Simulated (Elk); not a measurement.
# Cu3Pt (Pm-3m) in Elk: equation of state

Aim: energy against volume of Cu3Pt in PBEsol, for its equilibrium volume and stiffness.

All numbers are computed with Elk 11.2.3 (patched build); they aren't measurements. Logs are shortened: lines on timing, memory, paths and dates and some standing lists are left out, and cuts for length are marked.

## (1) The crystal as given

Symmetry: Pm-3m, No. 221, cubic system. The conventional cell has a = 3.710 Å, b = 3.710 Å, c = 3.710 Å, α = 90.00°, β = 90.00°, γ = 90.00°. Pt (site symmetry m-3m) is surrounded by 12 Cu at 2.62 Å. Cu (site symmetry 4/mmm) has 4 Pt at 2.62 Å and 8 Cu at 2.62 Å as nearest neighbours.

## (2) Equation of state, PBEsol, 12.00 Å³/atom (volume scaled by 0.94)

File elk.in:

```
tasks
  0

xctype
  22

rgkmax
  10.0

gmaxvr
  20.0

lmaxapw
  10

lmaxo
  8

nrmtscf
  1.5

nxlo
  2

lorbcnd
  .true.

nempty
  8

epspot
  1e-06

epsengy
  1e-05

maxscl
  120

stype
  3

swidth
  0.001837466

tforce
  .true.

sppath
  './'

avec
  6.86776450010 0.00000000000 0.00000000000
  0.00000000000 6.86776450010 0.00000000000
  0.00000000000 0.00000000000 6.86776450010

atoms
  2
  'Pt.in'
  1
  0.0000000000 0.0000000000 0.0000000000   0.000 0.000 0.000
  'Cu.in'
  3
  0.5000000000 0.5000000000 0.0000000000   0.000 0.000 0.000
  0.5000000000 0.0000000000 0.5000000000   0.000 0.000 0.000
  0.0000000000 0.5000000000 0.5000000000   0.000 0.000 0.000

ngridk
  7 7 7
```

File Pt.in:

```
 'Pt'                                       : spsymb
 'platinum'                                 : spname
  -78.0000                                  : spzn
   355605.4401                              : spmass
  0.226455E-06    2.5000    42.0382    700    : rminsp, rmt, rmaxsp, nrmt
  22                                        : nstsp
   1   0   1   2.00000  T                   : nsp, lsp, ksp, occsp, spcore
   2   0   1   2.00000  T
   2   1   1   2.00000  T
   2   1   2   4.00000  T
   3   0   1   2.00000  T
   3   1   1   2.00000  T
   3   1   2   4.00000  T
   3   2   2   4.00000  T
   3   2   3   6.00000  T
   4   0   1   2.00000  T
   4   1   1   2.00000  T
   4   1   2   4.00000  T
   4   2   2   4.00000  T
   4   2   3   6.00000  T
   4   3   3   6.00000  F
   4   3   4   8.00000  F
   5   0   1   2.00000  T
   5   1   1   2.00000  F
   5   1   2   4.00000  F
   5   2   2   4.00000  F
   5   2   3   5.00000  F
   6   0   1   1.00000  F
   1                                        : apword
    0.1500   0  F                           : apwe0, apwdm, apwve
   0                                        : nlx
   7                                        : nlorb
   0   2                                    : lorbl, lorbord
    0.1500   0  F                           : lorbe0, lorbdm, lorbve
    0.1500   1  F
   1   2                                    : lorbl, lorbord
    0.1500   0  F                           : lorbe0, lorbdm, lorbve
    0.1500   1  F
   2   2                                    : lorbl, lorbord
    0.1500   0  F                           : lorbe0, lorbdm, lorbve
    0.1500   1  F
   3   2                                    : lorbl, lorbord
    0.1500   0  F                           : lorbe0, lorbdm, lorbve
    0.1500   1  F
   3   2                                    : lorbl, lorbord
    0.1500   0  F                           : lorbe0, lorbdm, lorbve
   -2.5235   0  T
   1   2                                    : lorbl, lorbord
    0.1500   0  F                           : lorbe0, lorbdm, lorbve
   -1.9151   0  T
   2   2                                    : lorbl, lorbord
    0.1500   0  F                           : lorbe0, lorbdm, lorbve
   -0.2143   0  T
```

File Cu.in:

```
 'Cu'                                       : spsymb
 'copper'                                   : spname
  -29.0000                                  : spzn
   115837.2717                              : spmass
  0.371391E-06    2.1400    42.9740    500    : rminsp, rmt, rmaxsp, nrmt
  10                                        : nstsp
   1   0   1   2.00000  T                   : nsp, lsp, ksp, occsp, spcore
   2   0   1   2.00000  T
   2   1   1   2.00000  T
   2   1   2   4.00000  T
   3   0   1   2.00000  T
   3   1   1   2.00000  F
   3   1   2   4.00000  F
   3   2   2   4.00000  F
   3   2   3   6.00000  F
   4   0   1   1.00000  F
   1                                        : apword
    0.1500   0  F                           : apwe0, apwdm, apwve
   0                                        : nlx
   5                                        : nlorb
   0   2                                    : lorbl, lorbord
    0.1500   0  F                           : lorbe0, lorbdm, lorbve
    0.1500   1  F
   1   2                                    : lorbl, lorbord
    0.1500   0  F                           : lorbe0, lorbdm, lorbve
    0.1500   1  F
   2   2                                    : lorbl, lorbord
    0.1500   0  F                           : lorbe0, lorbdm, lorbve
    0.1500   1  F
   1   2                                    : lorbl, lorbord
    0.1500   0  F                           : lorbe0, lorbdm, lorbve
   -2.6152   0  T
   2   2                                    : lorbl, lorbord
    0.1500   0  F                           : lorbe0, lorbdm, lorbve
   -0.1918   0  T
```

Potentials or basis: APW+lo converged.

Launch:

```bash
OMP_NUM_THREADS=4 elk
```

INFO.OUT:

```text
┌─────────────────────────┐
│ Elk code version 11.2.3 │
└─────────────────────────┘

All units are atomic (Hartree, Bohr, etc.)

┌─────────────────────────────────────────────────┐
│ Ground-state run starting from atomic densities │
└─────────────────────────────────────────────────┘

Lattice vectors :
   6.867764500       0.000000000       0.000000000
   0.000000000       6.867764500       0.000000000
   0.000000000       0.000000000       6.867764500

Reciprocal lattice vectors :
  0.9148807166       0.000000000       0.000000000
   0.000000000      0.9148807166       0.000000000
   0.000000000       0.000000000      0.9148807166

Unit cell volume      :    323.9262800
Brillouin zone volume :   0.7657613129

Muffin-tin inner radius fraction :   0.1000000000E-01

Nuclei treated as point charges

Species : 1 (Pt)
 parameters loaded from : Pt.in
 name : platinum
 nuclear charge    :   -78.00000000
 electronic charge :    78.00000000
 atomic mass :    355605.4401
 muffin-tin radius :    2.500000000
 number of radial points in muffin-tin :   1049
 inner part over the whole radius :   0.9896323679E-02
 number on inner part of muffin-tin    :    758
 approximate nuclear radius :   0.1029052813E-03
 number of mesh points to nuclear radius :    412
 atomic positions (lattice), magnetic fields (Cartesian) :
  1 :   0.00000000  0.00000000  0.00000000    0.00000000  0.00000000  0.00000000

Species : 2 (Cu)
 parameters loaded from : Cu.in
 name : copper
 nuclear charge    :   -29.00000000
 electronic charge :    29.00000000
 atomic mass :    115837.2717
 muffin-tin radius :    2.140000000
 number of radial points in muffin-tin :    749
 inner part over the whole radius :   0.9928791186E-02
 number on inner part of muffin-tin    :    533
 approximate nuclear radius :   0.7406004541E-04
 number of mesh points to nuclear radius :    268
 atomic positions (lattice), magnetic fields (Cartesian) :
  1 :   0.50000000  0.50000000  0.00000000    0.00000000  0.00000000  0.00000000
  2 :   0.50000000  0.00000000  0.50000000    0.00000000  0.00000000  0.00000000
  3 :   0.00000000  0.50000000  0.50000000    0.00000000  0.00000000  0.00000000

Total number of atoms per unit cell :    4
Total muffin-tin volume :    188.6046018
 ratio of muffin-tin to unit cell volume :   0.5822454474

Spin treatment :
 spin-unpolarised

Number of Bravais lattice symmetries :   48
Number of crystal symmetries         :   48
Crystal has inversion symmetry
Real symmetric eigensolver will be used

k-point grid :      7     7     7
k-point offset :    0.000000000       0.000000000       0.000000000
k-point set is reduced with full crystal symmetry group
Total number of k-points :       20

Muffin-tin radius times maximum |G+k| :    10.00000000
 using average radius
Maximum |G+k| for APW functions       :    4.484304933
Maximum (1/2)|G+k|²                   :    10.05449536
Maximum |G| for potential and density :    20.00000000
Constant for pseudocharge density :   13
 order of it for each species :   20  20
 order of it for pair densities of each species (exact exchange by exxq0 0: 22) :   20  18
Radial integration step length :    1

G-vector grid sizes :     45    45    45
Number of G-vectors :    43723

Maximum angular momentum used for
 APW functions            :   10
 outer part of muffin-tin :    8
 inner part of muffin-tin :    2

Total nuclear charge    :   -165.0000000
Total core charge       :    84.00000000
Total valence charge    :    81.00000000
Total excess charge     :    0.000000000
Total electronic charge :    165.0000000

Effective Wigner radius, rₛ :   0.7767677927

Number of empty states         :     32
Total number of valence states :     73
Total number of core states    :     84

Conduction state local-orbitals added automatically
Third-order local-orbitals added for an l without core states : F
Total number of local-orbitals :    474

Exchange-correlation functional :     22     0     0
 PBEsol, Phys. Rev. Lett. 100, 136406 (2008)
 gradient requirement :    1
 generalised gradient approximation (GGA)

Smearing type :    3
[... 16 lines left out ...]

Energies :
 Fermi                       :     0.24982155457090
 sum of occupied eigenvalues :     -14172.276514815
 electron kinetic            :      26115.267715012
 core electron kinetic       :      24767.590777094
 Coulomb                     :     -48970.064962906
 Coulomb potential           :     -39592.769147383
 nuclear-nuclear             :     -2567.5025169885
 electron-nuclear            :     -53278.324069651
 Madelung                    :     -29173.680389214
 xc potential                :     -694.77508244426
 exchange                    :     -538.24560537611
 correlation                 :     -10.161746236149
 electron entropic           :    -0.99055365554641E-03
 total energy                :     -23403.205590060
[... 9 lines left out ...]
Charges :
 core                        :    84.00000000
 valence                     :    81.00000000
 interstitial                :    6.090383529
 muffin-tins (core leakage)
  species : 1 (Pt)
   atom 1                    :    76.96263834     (  0.8394645269E-03)
  species : 2 (Cu)
   atom 1                    :    27.31565938     (  0.7607878585E-03)
   atom 2                    :    27.31565938     (  0.7607878585E-03)
   atom 3                    :    27.31565938     (  0.7607878585E-03)
 total in muffin-tins        :    158.9096165
 total calculated charge     :    164.9968380
 total charge                :    165.0000000
 error                       :   0.3161992537E-02

┌─────────────────┐
│ Loop number : 2 │
└─────────────────┘

Energies :
 Fermi                       :     0.24839700841949
 sum of occupied eigenvalues :     -14172.498719662
 electron kinetic            :      26117.034266119
 core electron kinetic       :      24768.071900683
 Coulomb                     :     -48971.451648412
 Coulomb potential           :     -39592.736810358
 nuclear-nuclear             :     -2567.5025169885
 electron-nuclear            :     -53281.123416677
 Madelung                    :     -29175.083243233
 xc potential                :     -696.79617542311
 exchange                    :     -538.37011491385
 correlation                 :     -10.162347232730
 electron entropic           :    -0.93390907016302E-03
 total energy                :     -23402.950778348
[... 9 lines left out ...]
Charges :
 core                        :    84.00000000
 valence                     :    81.00000000
 interstitial                :    6.048505057
 muffin-tins (core leakage)
  species : 1 (Pt)
   atom 1                    :    76.92414955     (  0.8386373879E-03)
  species : 2 (Cu)
   atom 1                    :    27.34244847     (  0.7569299833E-03)
   atom 2                    :    27.34244847     (  0.7569299833E-03)
   atom 3                    :    27.34244847     (  0.7569299833E-03)
 total in muffin-tins        :    158.9514949
 total calculated charge     :    164.9968501
 total charge                :    165.0000000
 error                       :   0.3149919154E-02

RMS change in Kohn-Sham potential (target) :   0.3237355556     (  0.1000000000E-05)
Absolute change in total energy (target)   :   0.2548117115     (  0.1000000000E-04)

[... 18 loops left out; their totals and residuals stand in TOTENERGY.OUT and RMSDVS.OUT ...]

┌──────────────────┐
│ Loop number : 21 │
└──────────────────┘

Energies :
 Fermi                       :     0.37707327831233
 sum of occupied eigenvalues :     -14155.264905287
 electron kinetic            :      26147.579323321
 core electron kinetic       :      24768.727133048
 Coulomb                     :     -48999.221716525
 Coulomb potential           :     -39578.247252563
 nuclear-nuclear             :     -2567.5025169885
 electron-nuclear            :     -53351.023959920
 Madelung                    :     -29210.098090244
 xc potential                :     -724.59697604509
 exchange                    :     -540.86179828535
 correlation                 :     -10.175431396139
 electron entropic           :    -0.69424528984620E-03
 total energy                :     -23402.680317131
[... 9 lines left out ...]
Charges :
 core                        :    84.00000000
 valence                     :    81.00000000
 interstitial                :    5.094857323
 muffin-tins (core leakage)
  species : 1 (Pt)
   atom 1                    :    76.68005484     (  0.7644477575E-03)
  species : 2 (Cu)
   atom 1                    :    27.74169595     (  0.6845446455E-03)
   atom 2                    :    27.74169595     (  0.6845446455E-03)
   atom 3                    :    27.74169595     (  0.6845446455E-03)
 total in muffin-tins        :    159.9051427
 total calculated charge     :    164.9971274
 total charge                :    165.0000000
 error                       :   0.2872590740E-02

RMS change in Kohn-Sham potential (target) :   0.1208687162E-07 (  0.1000000000E-05)
Absolute change in total energy (target)   :   0.9014729585E-05 (  0.1000000000E-04)

Convergence targets achieved

┌──────────────────┐
│ Loop number : 22 │
└──────────────────┘

Energies :
 Fermi                       :     0.37707327108045
 sum of occupied eigenvalues :     -14155.264906237
 electron kinetic            :      26147.579321808
 core electron kinetic       :      24768.727132328
 Coulomb                     :     -48999.221716011
 Coulomb potential           :     -39578.247252342
 nuclear-nuclear             :     -2567.5025169885
 electron-nuclear            :     -53351.023959149
 Madelung                    :     -29210.098089840
 xc potential                :     -724.59697570228
 exchange                    :     -540.86179827852
 correlation                 :     -10.175431397102
 electron entropic           :    -0.69424528354591E-03
 total energy                :     -23402.680318124
[... 9 lines left out ...]
Charges :
 core                        :    84.00000000
 valence                     :    81.00000000
 interstitial                :    5.094857348
 muffin-tins (core leakage)
  species : 1 (Pt)
   atom 1                    :    76.68005483     (  0.7644477557E-03)
  species : 2 (Cu)
   atom 1                    :    27.74169594     (  0.6845446469E-03)
   atom 2                    :    27.74169594     (  0.6845446469E-03)
   atom 3                    :    27.74169594     (  0.6845446469E-03)
 total in muffin-tins        :    159.9051427
 total calculated charge     :    164.9971274
 total charge                :    165.0000000
 error                       :   0.2872590746E-02

┌──────────────────────────────┐
│ Self-consistent loop stopped │
└──────────────────────────────┘

Warning : core states of species 1 leak from the muffin-tin :   0.7644477557E-03

Warning : core states of species 2 leak from the muffin-tin :   0.6845446469E-03

Wrote STATE.OUT

Warning : forces can be off the total's slope at a low rgkmax or by a GGA

Forces :
 species :    1 (Pt)
  atom :    1
   Hellmann-Feynman          :    -0.00000000   -0.00000000    0.00000000
   IBS                       :     0.00000000    0.00000000    0.00000000
   total force               :     0.00000000   -0.00000000    0.00000000
   total magnitude           :     0.00000000
 species :    2 (Cu)
  atom :    1
   Hellmann-Feynman          :     0.00000000    0.00000000    0.00000000
   IBS                       :    -0.00000000   -0.00000000    0.00000000
   total force               :     0.00000000   -0.00000000    0.00000000
   total magnitude           :     0.00000000
  atom :    2
   Hellmann-Feynman          :    -0.00000000   -0.00000000    0.00000000
   IBS                       :     0.00000000    0.00000000    0.00000000
   total force               :    -0.00000000   -0.00000000    0.00000000
   total magnitude           :     0.00000000
  atom :    3
   Hellmann-Feynman          :    -0.00000000   -0.00000000    0.00000000
   IBS                       :     0.00000000    0.00000000    0.00000000
   total force               :     0.00000000    0.00000000    0.00000000
   total magnitude           :     0.00000000
```

It took 79 s on 4 threads of Arm Neoverse V1, shared host; peak memory 0.43 GiB.

Results:

- Free energy: -636819.3733 eV
- Band gap on the k mesh: none (metal or under the smearing width)
- Density of states at the Fermi level: 2.47 states/eV per cell

Caveat: some core charge leaks from the spheres.

## (3) Equation of state, PBEsol, 12.26 Å³/atom (volume scaled by 0.96)

elk.in, as its differences from that of step 2:

```diff
@@ -52,5 +52,5 @@
 avec
-  6.86776450010 0.00000000000 0.00000000000
-  0.00000000000 6.86776450010 0.00000000000
-  0.00000000000 0.00000000000 6.86776450010
+  6.91613063241 0.00000000000 0.00000000000
+  0.00000000000 6.91613063241 0.00000000000
+  0.00000000000 0.00000000000 6.91613063241
```

Pt.in is that of step 2.

Cu.in is that of step 2.

Potentials or basis: APW+lo converged.

Launch:

```bash
OMP_NUM_THREADS=4 elk
```

It took 78 s on 4 threads of Arm Neoverse V1, shared host; peak memory 0.43 GiB.

It converged, with:

* Free energy: -636819.3960 eV
* Band gap on the k mesh: none (metal or under the smearing width)
* Density of states at the Fermi level: 2.44 states/eV per cell

Caveat: some core charge leaks from the spheres.

## (4) Equation of state, PBEsol, 12.51 Å³/atom (volume scaled by 0.98)

elk.in, as its differences from that of step 3:

```diff
@@ -52,5 +52,5 @@
 avec
-  6.91613063241 0.00000000000 0.00000000000
-  0.00000000000 6.91613063241 0.00000000000
-  0.00000000000 0.00000000000 6.91613063241
+  6.96382959238 0.00000000000 0.00000000000
+  0.00000000000 6.96382959238 0.00000000000
+  0.00000000000 0.00000000000 6.96382959238
```

Pt.in is that of step 3.

Cu.in is that of step 3.

Launch:

```bash
OMP_NUM_THREADS=4 elk
```

Wall time 73 s (4 threads of Arm Neoverse V1, shared host); peak memory 0.44 GiB.

The run converged. Its results:

- Free energy: -636819.3915 eV
- Band gap on the k mesh: none (metal or under the smearing width)
- Density of states at the Fermi level: 2.42 states/eV per cell

Caveat: some core charge leaks from the spheres.

## (5) Equation of state, PBEsol, 12.77 Å³/atom

elk.in, as its differences from that of step 4:

```diff
@@ -52,5 +52,5 @@
 avec
-  6.96382959238 0.00000000000 0.00000000000
-  0.00000000000 6.96382959238 0.00000000000
-  0.00000000000 0.00000000000 6.96382959238
+  7.01088392236 0.00000000000 0.00000000000
+  0.00000000000 7.01088392236 0.00000000000
+  0.00000000000 0.00000000000 7.01088392236
```

Pt.in is that of step 4.

Cu.in is that of step 4.

Launch:

```bash
OMP_NUM_THREADS=4 elk
```

Wall time 82 s (4 threads of Arm Neoverse V1, shared host); peak memory 0.44 GiB.

The run converged. Its results:

| Quantity | Value |
| --- | --- |
| Free energy | -636819.3631 eV |
| Band gap on the k mesh | none (metal or under the smearing width) |
| Density of states at the Fermi level | 2.40 states/eV per cell |

Caveat: some core charge leaks from the spheres.

## (6) Equation of state, PBEsol, 13.02 Å³/atom (volume scaled by 1.02)

elk.in, as its differences from that of step 5:

```diff
@@ -52,5 +52,5 @@
 avec
-  7.01088392236 0.00000000000 0.00000000000
-  0.00000000000 7.01088392236 0.00000000000
-  0.00000000000 0.00000000000 7.01088392236
+  7.05731497040 0.00000000000 0.00000000000
+  0.00000000000 7.05731497040 0.00000000000
+  0.00000000000 0.00000000000 7.05731497040
```

Pt.in is that of step 5.

Cu.in is that of step 5.

Potentials or basis: APW+lo converged.

Launch:

```bash
OMP_NUM_THREADS=4 elk
```

Wall time 84 s (4 threads of Arm Neoverse V1, shared host); peak memory 0.45 GiB.

Results (log left out):

| Property | Result |
| --- | --- |
| Free energy | -636819.3136 eV |
| Band gap on the k mesh | none (metal or under the smearing width) |
| Density of states at the Fermi level | 2.39 states/eV per cell |

Caveat: some core charge leaks from the spheres.

(Part 1 of 2 ends here.)
